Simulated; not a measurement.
NbTe2:

```
CELL_PARAMETERS angstrom
3.72046 0.00000 0.00000
-1.86023 3.22202 0.00000
0.00000 0.00000 7.14827
ATOMIC_POSITIONS crystal
Te 0.33333 0.66667 0.25437
Te 0.66667 0.33333 0.74563
Nb 0.00000 0.00000 0.00000
```

Measurements of this composition are mostly on another form, of space group No. 12.

| Item | Value |
| --- | --- |
| Program | unnamed code |
| Task | relaxation of cell and atoms |
| Functional | RPBE |
| Dispersion | D4 |
| Potentials or basis | built-in PAW |
| Cutoff | 420 eV (not typed: the program's choice for these potentials) |
| k mesh | 8 × 8 × 4 |
| Occupations | fermi-dirac, width 0.05 eV |
| Spin | no spin polarisation |

At the start: volume 28.56 Å³/atom.

Where does the relaxation end?

It ends after 6 steps and the volume is 25.00 Å³/atom (-12.5 %); space group P-3m1 (No. 164, to 0.05 Å).

Step by step:
```tsv
step	energy change (eV)	largest force (eV/Å)	volume (Å³)
1	0.0000	0.1447	85.69
2	-0.1099	0.2602	74.57
3	-0.1499	0.1337	75.97
4	-0.1584	0.0820	74.77
5	-0.1593	0.0004	75.01
6	-0.1577	0.0009	75.01
```

Final structure:
```
Te Nb
1.0
     3.62751    0.00000    0.00000
    -1.81375    3.14151    0.00000
     0.00000    0.00000    6.58230
Te Nb
2 1
Direct
  0.33333 0.66667 0.27959
  0.66667 0.33333 0.72041
  0.00000 0.00000 0.00000
```

Caveat: the plane-wave basis is chosen anew once the cell has moved, so the energies of steps on either side of that aren't comparable; the PAW data sets come from PBE, with cores solved anew for the run's functional, which leaves a small shift of forces and pressure.

The RPBE+D4 cell relaxation behind this (3 atoms in its input) took 23 s on 2 threads of Intel Xeon at 2.7 GHz, with a peak memory of 0.45 GiB. Launch command: `dft run input.yaml --threads 2 --pin off --max-ram 5632MiB --backend cpu --events-out ev --progress --plain --runs-dir out`. The host was shared, so the time is rough. The program was a development build.
